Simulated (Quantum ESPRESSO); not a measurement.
The system is NbTe2.

```
Te Nb
1.0
     3.72046    0.00000    0.00000
    -1.86023    3.22202    0.00000
     0.00000    0.00000    7.14827
Te Nb
2 1
Direct
  0.33333 0.66667 0.25437
  0.66667 0.33333 0.74563
  0.00000 0.00000 0.00000
```

Measurements of this composition are mostly on another form, of space group No. 12.

| Item | Value |
| --- | --- |
| Program | Quantum ESPRESSO 7.5 |
| Task | relaxation of cell and atoms |
| Functional | PBEsol |
| Dispersion | D3 |
| Potentials or basis | GBRV 1.5 PBEsol |
| Cutoff | 612 eV |
| Density cutoff | 4898 eV |
| k mesh | 8 × 8 × 4 |
| Occupations | fermi-dirac, width 0.05 eV |
| Spin | no spin polarisation |

At the start: pressure -4.1 GPa; volume 28.56 Å³/atom.

Problem. Where does the relaxation end?

Solution. Over 12 steps the energy falls by 49.3 meV/atom and the volume is 24.62 Å³/atom (-13.8 %); space group P-3m1 (No. 164, to 0.05 Å).

Step by step:
```tsv
step	energy change (eV)	largest force (eV/Å)	pressure (GPa)	volume (Å³)
1	0.0000	0.1153	-4.15	85.69
2	-0.0213	0.0197	-3.34	84.79
3	-0.0619	0.5245	0.05	81.16
4	-0.0694	0.4976	0.15	80.71
5	-0.1020	0.0623	0.04	77.66
6	-0.1035	0.0584	-0.15	77.90
7	-0.1102	0.0359	-0.72	78.26
8	-0.1224	0.0059	-1.33	78.01
9	-0.1383	0.0365	-1.55	76.32
10	-0.1453	0.0543	-0.86	74.57
11	-0.1477	0.0063	-0.13	73.96
12	-0.1478	0.0010	0.00	73.87
```

Final structure:
```yaml
crystal:
  lattice:
    - [3.62566, 0.00000, 0.00000]
    - [-1.81283, 3.13991, 0.00000]
    - [0.00000, 0.00000, 6.48914]
  atoms:
    - { symbol: Te, position: [0.33333, 0.66667, 0.28111] }
    - { symbol: Te, position: [0.66667, 0.33333, 0.71889] }
    - { symbol: Nb, position: [0.00000, 0.00000, 0.00000] }
```

Cost: the PBEsol+D3 cell relaxation behind this (3 atoms in its input) needed 3.8 min of wall time on 2 MPI ranks of Arm Neoverse V2. The host was shared with other jobs, which can slow a run.
